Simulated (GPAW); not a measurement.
## Ba2NF in GPAW: convergence with convergence criteria

Ba2NF:

```xyz
4
Lattice="4.1082 0.0000 0.0000 0.0000 4.1082 0.0000 0.0000 0.0000 5.5988" Properties=species:S:1:pos:R:3 pbc="T T T"
Ba    2.0541    2.0541    2.7994
Ba    0.0000    0.0000    0.0000
F     2.0541    2.0541    0.0000
N     0.0000    0.0000    2.7994
```

The cell comes from a database or a generator and needn't be the stable form of this composition.

* Program: GPAW 26.7.0
* Task: convergence study
* Functional: PBE
* Potentials or basis: GPAW PAW data sets (gpaw-data 1.2.1)
* Cutoff: 800 eV
* Basis: pw
* k mesh: 4 × 4 × 3
* Occupations: fermi-dirac, width 0.05 eV
* Spin: no spin polarisation

These are the settings of the first run; the series varies convergence criteria, with any setting tied to it.

Hardware: 1 thread of Arm Neoverse V1, on a shared host.

| convergence criteria | energy less the tightest run, at zero smearing (meV/atom) | SCF cycles | CPU time (s) | peak memory (GiB) |
| --- | --- | --- | --- | --- |
| density=0.001 energy=0.01 eigenstates=0.0001 | 0.01 | 9 | 27 | 0.24 |
| default | 0.00 | 11 | 34 | 0.24 |
| density=1e-05 energy=1e-05 | 0.00 | 13 | 37 | 0.24 |
| density=1e-05 forces=0.0001 | 0.00 | 14 | 38 | 0.24 |
| density=1e-06 energy=1e-06 eigenstates=1e-10 | 0.00 | 14 | 41 | 0.24 |

Against the tightest run, the energy stays within 1 meV/atom from density=0.001 energy=0.01 eigenstates=0.0001 on. The tightest run that finished is the yardstick and may itself not be fully converged.

Caveat, for the tightest run too: the k mesh is coarse (spacing up to 0.38 Å⁻¹), so the values aren't converged. Spin-orbit coupling is left out, which matters for the levels of Ba.
